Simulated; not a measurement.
EuN:

```
Eu N
1.0
     0.00000    2.50700    2.50700
     2.50700    0.00000    2.50700
     2.50700    2.50700    0.00000
Eu N
1 1
Cartesian
  0.0000 0.0000 0.0000
  2.5070 2.5070 2.5070
```

Base run:

```yaml
Program: an electronic-structure code
Functional: PBE
Potentials_or_basis: built-in PAW
Cutoff: "420 eV (not typed: the program's choice for these potentials)"
k_mesh: 8 × 8 × 8
Occupations: fermi-dirac, width 0.05 eV
Spin: collinear spin, ferromagnetic start
Starting_moments: "[5.2, 0.0] μB"
Fixed_moment: 5.2 μB
```

Its results: pressure -2.1 GPa; site moments Eu +5.81; N -0.50 μB.

**Question.** The run is repeated on the same cell with these changes: fixed moment from 5.2 μB to 3.5 μB; moments at the start from [5.2, 0.0] to [3.5, 0.0]. What comes out?

**Answer.** Pressure -3.0 GPa; site moments Eu +3.93; N -0.34 μB.

Caveats: the total moment is fixed, so each spin has its own Fermi level; a cell with one magnetic atom can't hold antiferromagnetic order, which such compounds often take; the thresholds are loose for stress.

Timing: of two timed runs behind this (PBE single point; inputs of 2 atoms), the shorter needed 1.2 s of wall time and the longer 2.1 s, on 2 threads of Arm Neoverse V2. The hosts were shared, and the program was a development build.
